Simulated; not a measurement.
Crystal: TaSe2.

```
CELL_PARAMETERS angstrom
1.73590 1.00222 6.73927
-1.73590 1.00222 6.73927
0.00000 -2.00445 6.73927
ATOMIC_POSITIONS crystal
Ta 0.99994 0.99994 0.99994
Se 0.58417 0.58417 0.58417
Se 0.74889 0.74889 0.74889
```

Measurements of this composition are mostly on another form, of space group No. 194.

```yaml
Program: an electronic-structure code
Task: relaxation of cell and atoms
Functional: PBEsol
Dispersion: D3(BJ)
Potentials_or_basis: built-in PAW
Cutoff: "420 eV (not typed: the program's choice for these potentials)"
k_mesh: 9 × 9 × 9
Occupations: fermi-dirac, width 0.05 eV
Spin: no spin polarisation
```

At the start: volume 23.45 Å³/atom.

Problem. How do energy, volume and symmetry change on relaxing?

Solution. It ends after 7 steps and the volume is 19.89 Å³/atom (-15.2 %); space group R3m (No. 160, to 0.05 Å).

The path:
| step | energy change (eV) | largest force (eV/Å) | volume (Å³) |
| --- | --- | --- | --- |
| 1 | 0.0000 | 0.1651 | 70.35 |
| 2 | -0.1123 | 0.2580 | 61.41 |
| 3 | -0.2011 | 0.0570 | 59.98 |
| 4 | -0.2058 | 0.0597 | 58.77 |
| 5 | -0.2092 | 0.0453 | 59.78 |
| 6 | -0.2094 | 0.0015 | 59.67 |
| 7 | -0.2081 | 0.0015 | 59.67 |

Final structure:
```
CELL_PARAMETERS angstrom
1.68602 0.97342 6.05929
-1.68602 0.97342 6.05929
0.00000 -1.94685 6.05929
ATOMIC_POSITIONS crystal
Ta 0.00006 0.00006 0.00006
Se 0.57441 0.57441 0.57441
Se 0.75853 0.75853 0.75853
```

Caveat: the volume moved by over 15 %; the plane-wave basis is chosen anew once the cell has moved, so the energies of steps on either side of that aren't comparable; pairwise dispersion overbinds metals, which lowers pressure and volume; the PAW data sets come from PBE, with cores solved anew for the run's functional, which leaves a small shift of forces and pressure.

Run time: a run of the PBEsol+D3(BJ) cell relaxation behind this (3 atoms in its input) took 56 s (wall time) on one thread of Intel Xeon at 2.3 GHz, with a peak memory of 0.46 GiB. Command: `dft run input.yaml --threads 1 --pin off --max-ram 3584MiB --backend cpu --events-out ev --progress --plain --runs-dir out`. The host was shared, so the time is rough. The program was a development build.
